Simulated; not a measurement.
Write the native input for the program that does the following.

```yaml
Task: relaxation of cell and atoms
Functional: PBEsol
Potentials_or_basis: all-electron LAPW, scalar-relativistic
Basis_error_allowed: 0.001 eV/atom
k_mesh: 11 × 11 × 11
Occupations: fermi-dirac, width 0.05 eV
Spin: collinear spin, ferromagnetic start
Starting_moments: "[0.0, 1.0] μB"
Target_pressure: 30 GPa
```

NiPt:

```
Pt Ni
1.0
     1.35360    0.78150    4.22965
    -1.35360    0.78150    4.22965
     0.00000   -1.56300    4.22965
Pt Ni
1 1
Direct
  0.50000 0.50000 0.50000
  0.00000 0.00000 0.00000
```

The cell comes from a database or a generator and needn't be the stable form of this composition.

The input as run:

input.yaml

```yaml
crystal:
  lattice:
    - [1.3535998424, 0.7815012334, 4.2296453483]
    - [-1.3535998424, 0.7815012334, 4.2296453483]
    - [0.0, -1.5630024668, 4.2296453483]
  atoms:
    - { symbol: Pt, position: [0.5, 0.5, 0.5] }
    - { symbol: Ni, position: [0.0, 0.0, 0.0], spin: 1.0 }
kpoints:
  mp_grid: { grid: [11, 11, 11] }
scf:
  occupations: { method: fermi_dirac, width: 0.05 }
hamiltonian:
  xc: pbesol
  pseudopotentials: { kind: all_electron, lapw: { basis_error: 0.001 } }
magnetization:
  spin_polarized: true
output:
  forces: true
  stress: true
relax:
  f_tol: 0.01
  max_steps: 60
  cell: { p_target: 30 }
```

Potentials or basis: all-electron LAPW, scalar-relativistic.

Launch:

```console
$ dft run input.yaml --threads 2 --pin off --max-ram 6144MiB --backend cpu --events-out ev --progress --plain --runs-dir out
```

It gave:

```
Relaxed volume                                         : 11.84 Å³/atom
Relaxed cell                                           : a = 4.310 Å, b = 4.310 Å, c = 4.310 Å, α = 35.13°, β = 35.13°, γ = 35.13°
Space group after relaxing (to 0.05 Å)                 : R-3m (No. 166)
Energy change on relaxing (the enthalpy is what falls) : +90.4 meV/atom
Ionic steps                                            : 6
Pressure after relaxing                                : 30.0 GPa
Net moment                                             : 0.91 μB per cell
Absolute moment                                        : 0.99 μB per cell
Site moments                                           : Pt +0.24; Ni +0.71 μB
```

It took 9.9 min on 2 threads of Intel(R) Xeon(R) Processor @ 2.50GHz (Skylake/Cascade Lake), on a shared host, peak memory 1.1 GiB.
